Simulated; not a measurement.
SnPt: experiment and calculation

**What was measured.**

A printed reference work, data compilation reports, for a bulk crystal of SnPt: lattice constant c 5.439 Å.

The runs below are set against these values where they give the same quantity.

Level of theory: DFT PBE, scalar-relativistic, plane waves, PAW.

Plane waves to 420 eV, a k mesh through Γ of 12×12×8 on the computed 4-atom cell and Gaussian smearing (0.10 eV); no spin polarisation.

Relaxed structure, symmetry kept:

```
Sn Pt
1.0
     4.18487    0.00000    0.00000
    -2.09243    3.62420    0.00000
     0.00000    0.00000    5.51013
Sn Pt
2 2
Direct
  0.33333 0.66667 0.25000
  0.66667 0.33333 0.75000
  0.00000 0.00000 0.00000
  0.00000 0.00000 0.50000
```

* Space group: P6_3/mmc (No. 194)
* Volume per atom: 20.89 Å³
* Formation energy from the elements' standard states (uncorrected): -0.564 eV/atom
* Kohn–Sham band gap: none (metal)
* Density of states at the Fermi level: 1.53 states/eV per cell
* Löwdin character within 0.5 eV of the Fermi level: Sn 5p 49 %, Pt 5d 32 %, Sn 5s 10 %
* Bader charges (e): Sn (2 in the cell) 0.87, Pt (2 in the cell) -0.87

Spin-orbit coupling is left out, which matters for the bands of heavy elements.

A measured lattice constant c of SnPt is 5.439 Å (a printed reference work, data compilation); the calculated 5.510 Å misses it by +1.3 %. The calculation is for 0 K without zero-point motion.

Timing: 3 timed runs behind this took 4.2 to 89 s of wall time each, on one thread (processor not recorded). Among them: PBE single point, 89 s. The program was a development build.
